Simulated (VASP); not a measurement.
# KNbO3 (Pm-3m) in VASP: further runs

The runs below take KNbO3 through relaxation of cell and atoms, with optB88-vdW, vdW-DF-cx, rev-vdW-DF2.

Program: VASP 6.6.1. These are calculated values, not measurements. Logs are shortened: lines on timing, memory, paths and dates and some standing lists are left out, and cuts for length are marked.

### 1 Starting point

Symmetry: Pm-3m, No. 221, cubic system. Conventional cell: a = 4.029 Å, b = 4.029 Å, c = 4.029 Å, α = 90.00°, β = 90.00°, γ = 90.00°. Nb (site symmetry m-3m) is surrounded by 6 O at 2.01 Å. Around K (site symmetry m-3m) lie 12 O at 2.85 Å. Around O (site symmetry 4/mmm) lie 2 Nb at 2.01 Å.

Measurements of this composition are mostly on another form, of space group No. 38.

### 2 Relaxation of cell and atoms, optB88-vdW

INCAR reads:

```
AGGAC = 0.0
ALGO = Normal
EDIFF = 1E-7
EDIFFG = -0.005
ENCUT = 600
GGA = BO
IBRION = 2
ISIF = 3
ISMEAR = -1
LASPH = True
LCHARG = False
LREAL = False
LUSE_VDW = True
LWAVE = False
NELM = 100
NSW = 40
PARAM1 = 0.1833333333
PARAM2 = 0.22
PREC = Accurate
SIGMA = 0.05
```

KPOINTS reads:

```
k-points
0
Gamma
  5 5 5
```

POSCAR reads:

```
KNbO3
1.0
    4.0291827800      0.0000000000      0.0000000000
    0.0000000000      4.0291827800      0.0000000000
    0.0000000000      0.0000000000      4.0291827800
Nb K O
1 1 3
Direct
    0.5000000000      0.5000000000      0.5000000000
    0.0000000000      0.0000000000      0.0000000000
    0.5000000000      0.5000000000      0.0000000000
    0.5000000000      0.0000000000      0.5000000000
    0.0000000000      0.5000000000      0.5000000000
```

Potentials or basis: VASP PAW PBE potentials, release 64 (Nb_sv, K_sv, O).

Run with:

```sh
cat potpaw_PBE.64/Nb_sv/POTCAR potpaw_PBE.64/K_sv/POTCAR potpaw_PBE.64/O/POTCAR > POTCAR
mpirun -np 1 vasp_std > vasp.out
```

OUTCAR:

```text
EDIFF = 1E-7
   EDIFFG = -0.005
   ENCUT = 600
   GGA = BO
   IBRION = 2
   ISIF = 3
   ISMEAR = -1
   LASPH = True
   LREAL = False
   NELM = 100
   NSW = 40
   PREC = Accurate

 ion  position               nearest neighbor table
   1  0.500  0.500  0.500-   3 2.01   4 2.01   5 2.01   3 2.01   4 2.01   5 2.01
   2  0.000  0.000  0.000-   3 2.85   4 2.85   5 2.85   4 2.85   5 2.85   3 2.85   5 2.85   5 2.85
                             3 2.85   4 2.85   4 2.85   3 2.85
   3  0.500  0.500  0.000-   1 2.01   1 2.01   2 2.85   2 2.85   2 2.85   2 2.85
   4  0.500  0.000  0.500-   1 2.01   1 2.01   2 2.85   2 2.85   2 2.85   2 2.85
   5  0.000  0.500  0.500-   1 2.01   1 2.01   2 2.85   2 2.85   2 2.85   2 2.85

  LATTYP: Found a simple cubic cell.
 ALAT       =     4.0291827800

  Lattice vectors:

 A1 = (   4.0291827800,   0.0000000000,   0.0000000000)
 A2 = (   0.0000000000,   4.0291827800,   0.0000000000)
 A3 = (   0.0000000000,   0.0000000000,   4.0291827800)

Analysis of symmetry for initial positions (statically):
=====================================================================
 Subroutine PRICEL returns:
 Original cell was already a primitive cell.

 Routine SETGRP: Setting up the symmetry group for a
 simple cubic supercell.

 Subroutine GETGRP returns: Found 48 space group operations
 (whereof 48 operations were pure point group operations)
 out of a pool of 48 trial point group operations.

The static configuration has the point symmetry O_h .

Analysis of symmetry for dynamics (positions and initial velocities):
=====================================================================
 Subroutine PRICEL returns:
 Original cell was already a primitive cell.

 Routine SETGRP: Setting up the symmetry group for a
 simple cubic supercell.

 Subroutine GETGRP returns: Found 48 space group operations
 (whereof 48 operations were pure point group operations)
 out of a pool of 48 trial point group operations.

The dynamic configuration has the point symmetry O_h .

 Subroutine INISYM returns: Found 48 space group operations
 (whereof 48 operations are pure point group operations),
 and found     1 'primitive' translations

----------------------------------------------------------------------------------------

                                     Primitive cell

  volume of cell :      65.4110

  direct lattice vectors                    reciprocal lattice vectors
[... 67 lines left out ...]
   NGXF,Y,Z  is equivalent  to a cutoff of  26.41, 26.41, 26.41 a.u.
 SYSTEM =  unknown system
   PREC   = accura    normal or accurate (medium, high low for compatibility)
   ISTART =      0    job   : 0-new  1-cont  2-samecut
   ICHARG =      2    charge: 1-file 2-atom 10-const
   ISPIN  =      1    spin polarized calculation?
   LNONCOLLINEAR =      F non collinear calculations
   LSORBIT =      F    spin-orbit coupling
   LASPH  =      T    aspherical Exc in radial PAW
   ENCUT  =  600.0 eV  44.10 Ry    6.64 a.u.   8.05  8.05  8.05*2*pi/ulx,y,z
   NELM   =    100;   NELMIN=  2; NELMDL= -5     # of ELM steps
   EDIFF  = 0.1E-06   stopping-criterion for ELM
   LREAL  =      F    real-space projection
   EDIFFG = -.5E-02   stopping-criterion for IOM
   NSW    =     40    number of steps for IOM
   IBRION =      2    ionic relax: 0-MD 1-quasi-New 2-CG
   NFREE  =      1    steps in history (QN), initial steepest desc. (CG)
   ISIF   =      3    stress and relaxation
   ISYM   =      2    0-nonsym 1-usesym 2-fastsym
   POTIM  = 0.5000    time-step for ionic-motion
   TEBEG  =    0.0;   TEEND  =   0.0 temperature during run
   PSTRESS=    0.0 pullay stress
   NELECT =      40.0000    total number of electrons
   NUPDOWN=      -1.0000    fix difference up-down
   EMIN   =  10.00;   EMAX   =-10.00  energy-range for DOS
   EFERMI =   0.00;   METHOD = LEGACY
   ISMEAR =    -1;   SIGMA  =   0.05  broadening in eV -4-tet -1-fermi 0-gaus
   EFERMI_NEDOS =   21; number of points for ismear=-14 and -15
   IALGO  =     38    algorithm
   IMIX   =      4    mixing-type and parameters
     AMIX     =   0.40;   BMIX     =  1.00
     AMIX_MAG =   1.60;   BMIX_MAG =  1.00
  volume/ion in A,a.u.               =      13.08        88.28
  Fermi-wavevector in a.u.,A,eV,Ry     =   1.389562  2.625891 26.271244  1.930882
  Thomas-Fermi vector in A             =   2.513581
   LORBIT       =      0    0 simple, 1 ext, 2 COOP (PROOUT), +10 PAW based schemes
   GGA     = BO    functional components
   LHFCALC =     F    Hartree Fock is set to
   AEXX    =    0.0000 exact exchange contribution
   IVDW_NL    =     1    kernel type
   BPARAM     = 6.3000
   IVDW    =     0    specifies the selected vdW correction
   LEPSILON=     F    determine dielectric tensor
   LRPA    =     F    only Hartree local field effects (RPA)
 conjugate gradient relaxation of ions
 non-spin polarized calculation
  energy-cutoff  :      600.00
  volume of cell :       65.41
 maximum number of plane-waves:      2203
   NGX = 17   NGY = 17   NGZ = 17

--------------------------------------- Ionic step        1  -------------------------------------------

 number of electron      40.0000011 magnetization

 Free energy of the ion-electron system (eV)
  ---------------------------------------------------
  ext. energy  EPLUGINS =         0.00000000
  ---------------------------------------------------
  free energy    TOTEN  =       -29.60582588 eV

  energy without entropy =      -29.60582585  energy(sigma->0) =      -29.60582587

------------------------ aborting loop because EDIFF is reached ----------------------------------------

  FORCE on cell =-STRESS in cart. coord.  units (eV):
  Direction    XX          YY          ZZ          XY          YZ          ZX
  --------------------------------------------------------------------------------------
  -------------------------------------------------------------------------------------
  Total       -0.8931237     -0.8931237     -0.8931237      0.0000000      0.0000000     -0.0000000
  in kB      -21.8761704    -21.8761704    -21.8761704      0.0000000      0.0000000     -0.0000000
  external PRESSURE =     -21.8761704 kB  Pullay stress =       0.0000000 kB
[... 69 lines left out ...]
--------------------------------------- Ionic step        3  -------------------------------------------

 number of electron      40.0000006 magnetization

 Free energy of the ion-electron system (eV)
  ---------------------------------------------------
  ext. energy  EPLUGINS =         0.00000000
  ---------------------------------------------------
  free energy    TOTEN  =       -29.61133880 eV

  energy without entropy =      -29.61133878  energy(sigma->0) =      -29.61133879

 E-fermi :   3.7789     XC(G=0): -10.9184

 val. band max:        2.9157960605   @ k =   0.4000   0.4000   0.4000
 cond. band min:       4.5796766979   @ k =   0.0000   0.0000   0.0000
 fundamental gap:      1.6638806373
 Fermi energy:         3.7788891440

 k-point     1 :       0.0000    0.0000    0.0000
  band No.  band energies     occupation
      1     -52.0203      2.00000
      2     -28.0461      2.00000
      3     -28.0461      2.00000
      4     -28.0461      2.00000
      5     -24.2558      2.00000
      6     -14.0278      2.00000
[... 295 lines left out ...]
  energy  without entropy=      -29.6113387782  energy(sigma->0) =      -29.61133879

Total vdW correction in eV:      7.0643797

 reached required accuracy - stopping structural energy minimisation
```

CONTCAR:

```text
KNbO3
   1.00000000000000
     4.0127581471543063    0.0000000000000000   -0.0000000000000000
     0.0000000000000000    4.0127581471543063    0.0000000000000000
    -0.0000000000000000    0.0000000000000000    4.0127581471543063
  Nb              K               O
     1     1     3
Direct
     0.5000000000000000    0.5000000000000000    0.5000000000000000
     0.0000000000000000    0.0000000000000000    0.0000000000000000
     0.5000000000000000    0.5000000000000000    0.0000000000000000
     0.5000000000000000    0.0000000000000000    0.5000000000000000
     0.0000000000000000    0.5000000000000000    0.5000000000000000

  0.00000000E+00  0.00000000E+00  0.00000000E+00
  0.00000000E+00  0.00000000E+00  0.00000000E+00
  0.00000000E+00  0.00000000E+00  0.00000000E+00
  0.00000000E+00  0.00000000E+00  0.00000000E+00
  0.00000000E+00  0.00000000E+00  0.00000000E+00
```

It took 1.8 min on 1 thread of Intel Xeon Platinum 8488C (Sapphire Rapids), shared host; peak memory 0.4 GiB.

What came out:

| Item | Value |
| --- | --- |
| Free energy | -29.6113 eV |
| Relaxed volume | 12.92 Å³/atom |
| Relaxed cell | a = 4.013 Å, b = 4.013 Å, c = 4.013 Å, α = 90.00°, β = 90.00°, γ = 90.00° |
| Space group after relaxing (to 0.05 Å) | Pm-3m (No. 221) |
| Energy gained by relaxing | 1.1 meV/atom |
| Ionic steps | 3 |
| Pressure after relaxing | 0.0 GPa |
| Band gap on the k mesh | 1.66 eV, indirect (least direct gap 2.21 eV) |

Step by step:
```
step  energy change (eV)  largest force (eV/Å)  pressure (GPa)  volume (Å³)
   1              0.0000                0.0000           -2.19        65.41
   2              0.0015                0.0000            2.58        63.73
   3             -0.0055                0.0000           -0.01        64.61
```

Final structure:
```
Nb K O
1.0
     4.01276    0.00000    0.00000
     0.00000    4.01276    0.00000
     0.00000    0.00000    4.01276
Nb K O
1 1 3
Direct
  0.50000 0.50000 0.50000
  0.00000 0.00000 0.00000
  0.50000 0.50000 0.00000
  0.50000 0.00000 0.50000
  0.00000 0.50000 0.50000
```

Levels at points of the mesh, in eV from the valence-band top:
```tsv
k point	band 17	band 18	band 19	band 20	band 21	band 22	band 23	band 24
(0.00, 0.00, 0.00)	-0.94	-0.55	-0.55	-0.55	1.66	1.66	1.66	5.41
```

Caveat: the PAW data sets were made with another functional, which shifts forces and pressure a little; an odd mesh through Γ misses points on the zone boundary, where band edges often lie.

### 3 Relaxation of cell and atoms, vdW-DF-cx

Changes to INCAR since step 2:

```diff
@@ -5,3 +5,3 @@
 ENCUT = 600
-GGA = BO
+GGA = CX
 IBRION = 2
@@ -16,4 +16,2 @@
 NSW = 40
-PARAM1 = 0.1833333333
-PARAM2 = 0.22
 PREC = Accurate
```

KPOINTS is that of step 2.

POSCAR is that of step 2.

Potentials or basis: VASP PAW PBE potentials, release 64 (Nb_sv, K_sv, O).

Run with:

```sh
cat potpaw_PBE.64/Nb_sv/POTCAR potpaw_PBE.64/K_sv/POTCAR potpaw_PBE.64/O/POTCAR > POTCAR
mpirun -np 1 vasp_std > vasp.out
```

OUTCAR:

```text
EDIFF = 1E-7
   EDIFFG = -0.005
   ENCUT = 600
   GGA = CX
   IBRION = 2
   ISIF = 3
   ISMEAR = -1
   LASPH = True
   LREAL = False
   NELM = 100
   NSW = 40
   PREC = Accurate

 ion  position               nearest neighbor table
   1  0.500  0.500  0.500-   3 2.01   4 2.01   5 2.01   3 2.01   4 2.01   5 2.01
   2  0.000  0.000  0.000-   3 2.85   4 2.85   5 2.85   4 2.85   5 2.85   3 2.85   5 2.85   5 2.85
                             3 2.85   4 2.85   4 2.85   3 2.85
   3  0.500  0.500  0.000-   1 2.01   1 2.01   2 2.85   2 2.85   2 2.85   2 2.85
   4  0.500  0.000  0.500-   1 2.01   1 2.01   2 2.85   2 2.85   2 2.85   2 2.85
   5  0.000  0.500  0.500-   1 2.01   1 2.01   2 2.85   2 2.85   2 2.85   2 2.85

  LATTYP: Found a simple cubic cell.
 ALAT       =     4.0291827800

  Lattice vectors:

 A1 = (   4.0291827800,   0.0000000000,   0.0000000000)
 A2 = (   0.0000000000,   4.0291827800,   0.0000000000)
 A3 = (   0.0000000000,   0.0000000000,   4.0291827800)

Analysis of symmetry for initial positions (statically):
=====================================================================
 Subroutine PRICEL returns:
 Original cell was already a primitive cell.

 Routine SETGRP: Setting up the symmetry group for a
[... 147 lines left out ...]
  volume of cell :       65.41
 maximum number of plane-waves:      2203
   NGX = 17   NGY = 17   NGZ = 17

--------------------------------------- Ionic step        1  -------------------------------------------

 number of electron      40.0000011 magnetization

 Free energy of the ion-electron system (eV)
  ---------------------------------------------------
  ext. energy  EPLUGINS =         0.00000000
  ---------------------------------------------------
  free energy    TOTEN  =       -29.70565467 eV

  energy without entropy =      -29.70565463  energy(sigma->0) =      -29.70565465

------------------------ aborting loop because EDIFF is reached ----------------------------------------

  FORCE on cell =-STRESS in cart. coord.  units (eV):
  Direction    XX          YY          ZZ          XY          YZ          ZX
  --------------------------------------------------------------------------------------
  -------------------------------------------------------------------------------------
  Total       -1.9103749     -1.9103749     -1.9103749     -0.0000000      0.0000000     -0.0000000
  in kB      -46.7927190    -46.7927190    -46.7927190     -0.0000000      0.0000000     -0.0000000
  external PRESSURE =     -46.7927190 kB  Pullay stress =       0.0000000 kB
[... 69 lines left out ...]
--------------------------------------- Ionic step        3  -------------------------------------------

 number of electron      39.9999999 magnetization

 Free energy of the ion-electron system (eV)
  ---------------------------------------------------
  ext. energy  EPLUGINS =         0.00000000
  ---------------------------------------------------
  free energy    TOTEN  =       -29.73129903 eV

  energy without entropy =      -29.73129900  energy(sigma->0) =      -29.73129902

 E-fermi :   3.9864     XC(G=0): -10.9684

 val. band max:        3.1301877787   @ k =   0.4000   0.4000   0.4000
 cond. band min:       4.7797557274   @ k =   0.0000   0.0000   0.0000
 fundamental gap:      1.6495679487
 Fermi energy:         3.9864362816

 k-point     1 :       0.0000    0.0000    0.0000
  band No.  band energies     occupation
      1     -51.5935      2.00000
      2     -27.6911      2.00000
      3     -27.6911      2.00000
      4     -27.6911      2.00000
      5     -23.9135      2.00000
      6     -13.8701      2.00000
[... 295 lines left out ...]
  energy  without entropy=      -29.7312990033  energy(sigma->0) =      -29.73129902

Total vdW correction in eV:      6.9911125

 reached required accuracy - stopping structural energy minimisation
```

CONTCAR:

```text
KNbO3
   1.00000000000000
     3.9938984958871684   -0.0000000000000000   -0.0000000000000000
    -0.0000000000000000    3.9938984958871684   -0.0000000000000000
     0.0000000000000000    0.0000000000000000    3.9938984958871684
  Nb              K               O
     1     1     3
Direct
     0.5000000000000000    0.5000000000000000    0.5000000000000000
     0.0000000000000000    0.0000000000000000    0.0000000000000000
     0.5000000000000000    0.5000000000000000    0.0000000000000000
     0.5000000000000000    0.0000000000000000    0.5000000000000000
     0.0000000000000000    0.5000000000000000    0.5000000000000000

  0.00000000E+00  0.00000000E+00  0.00000000E+00
  0.00000000E+00  0.00000000E+00  0.00000000E+00
  0.00000000E+00  0.00000000E+00  0.00000000E+00
  0.00000000E+00  0.00000000E+00  0.00000000E+00
  0.00000000E+00  0.00000000E+00  0.00000000E+00
```

Run time: 1.9 min. Hardware: 1 thread of Intel Xeon Platinum 8488C (Sapphire Rapids), shared host; peak memory 0.4 GiB.

Results:

| Item | Value |
| --- | --- |
| Free energy | -29.7313 eV |
| Relaxed volume | 12.74 Å³/atom |
| Relaxed cell | a = 3.994 Å, b = 3.994 Å, c = 3.994 Å, α = 90.00°, β = 90.00°, γ = 90.00° |
| Space group after relaxing (to 0.05 Å) | Pm-3m (No. 221) |
| Energy gained by relaxing | 5.1 meV/atom |
| Ionic steps | 3 |
| Pressure after relaxing | 0.0 GPa |
| Band gap on the k mesh | 1.65 eV, indirect (least direct gap 2.19 eV) |

Step by step:
```csv
step,energy change (eV),largest force (eV/Å),pressure (GPa),volume (Å³)
1,0.0000,0.0000,-4.68,65.41
2,0.0071,0.0000,5.86,61.86
3,-0.0256,0.0000,-0.03,63.71
```

Final structure:
```xyz
5
Lattice="3.9939 0.0000 0.0000 0.0000 3.9939 0.0000 0.0000 0.0000 3.9939" Properties=species:S:1:pos:R:3 pbc="T T T"
Nb    1.9969    1.9969    1.9969
K     0.0000    0.0000    0.0000
O     1.9969    1.9969    0.0000
O     1.9969    0.0000    1.9969
O     0.0000    1.9969    1.9969
```

Caveat: the PAW data sets were made with another functional, which shifts forces and pressure a little; an odd mesh through Γ misses points on the zone boundary, where band edges often lie.

### 4 Relaxation of cell and atoms, rev-vdW-DF2

Changes to INCAR since step 3:

```diff
@@ -5,3 +5,3 @@
 ENCUT = 600
-GGA = CX
+GGA = MK
 IBRION = 2
@@ -16,3 +16,6 @@
 NSW = 40
+PARAM1 = 0.1234
+PARAM2 = 0.711357
 PREC = Accurate
 SIGMA = 0.05
+ZAB_VDW = -1.8867
```

KPOINTS is that of step 3.

POSCAR is that of step 3.

Run with:

```sh
cat potpaw_PBE.64/Nb_sv/POTCAR potpaw_PBE.64/K_sv/POTCAR potpaw_PBE.64/O/POTCAR > POTCAR
mpirun -np 1 vasp_std > vasp.out
```

Run time: 1.8 min. Hardware: 1 thread of Intel Xeon Platinum 8488C (Sapphire Rapids), shared host; peak memory 0.4 GiB.

Results (log left out):

```yaml
Free_energy: -30.8448 eV
Relaxed_volume: 12.84 Å³/atom
Relaxed_cell: a = 4.004 Å, b = 4.004 Å, c = 4.004 Å, α = 90.00°, β = 90.00°, γ = 90.00°
Space_group_after_relaxing_to_0.05_Å: Pm-3m (No. 221)
Energy_gained_by_relaxing: 2.5 meV/atom
Ionic_steps: 3
Pressure_after_relaxing: 0.0 GPa
Band_gap_on_the_k_mesh: 1.65 eV, indirect (least direct gap 2.19 eV)
```

Step by step:
```csv
step,energy change (eV),largest force (eV/Å),pressure (GPa),volume (Å³)
1,0.0000,0.0000,-3.28,65.41
2,0.0031,0.0000,3.94,62.91
3,-0.0125,0.0000,-0.02,64.21
```

Final structure:
```yaml
crystal:
  lattice:
    - [4.00441, 0.00000, 0.00000]
    - [0.00000, 4.00441, 0.00000]
    - [0.00000, 0.00000, 4.00441]
  atoms:
    - { symbol: Nb, position: [0.50000, 0.50000, 0.50000] }
    - { symbol: K, position: [0.00000, 0.00000, 0.00000] }
    - { symbol: O, position: [0.50000, 0.50000, 0.00000] }
    - { symbol: O, position: [0.50000, 0.00000, 0.50000] }
    - { symbol: O, position: [0.00000, 0.50000, 0.50000] }
```

Levels at points of the mesh, in eV from the valence-band top:
| k point | band 17 | band 18 | band 19 | band 20 | band 21 | band 22 | band 23 | band 24 |
| --- | --- | --- | --- | --- | --- | --- | --- | --- |
| (0.00, 0.00, 0.00) | -0.95 | -0.54 | -0.54 | -0.54 | 1.65 | 1.65 | 1.65 | 5.48 |

Caveat: the PAW data sets were made with another functional, which shifts forces and pressure a little; an odd mesh through Γ misses points on the zone boundary, where band edges often lie.

### 5 For comparison

An earlier run on the cell as given: functional PBE; potentials or basis VASP PAW PBE potentials, release 64 (Nb_sv, K_sv, O); cutoff 520 eV; k mesh 7 × 7 × 7; occupations fermi-dirac, width 0.05 eV; no spin polarisation.

* Pressure: -0.5 GPa
* Band gap on the k mesh: 1.56 eV, indirect (least direct gap 2.17 eV)

### 6 Overview

```tsv
task	level	cell	k mesh	cutoff (eV)	gap on the mesh (eV)	pressure (GPa)	relaxed volume (Å³/atom)
relaxation of cell and atoms	optB88-vdW	relaxed	5 × 5 × 5	600	1.66	0.0	12.92
relaxation of cell and atoms	vdW-DF-cx	relaxed	5 × 5 × 5	600	1.65	0.0	12.74
relaxation of cell and atoms	rev-vdW-DF2	relaxed	5 × 5 × 5	600	1.65	0.0	12.84
single point	PBE	as given	7 × 7 × 7	520	1.56	-0.5	-
```

Alike in all rows: potentials or basis VASP PAW PBE potentials, release 64 (Nb_sv, K_sv, O); no spin polarisation; smearing fermi-dirac 0.05 eV.

Caveats: an odd mesh through Γ misses points on the zone boundary, where band edges often lie; the PAW data sets were made with another functional, which shifts forces and pressure a little (some runs).

Total energies depend on the potentials used, so only differences within one code and one set of settings carry meaning.
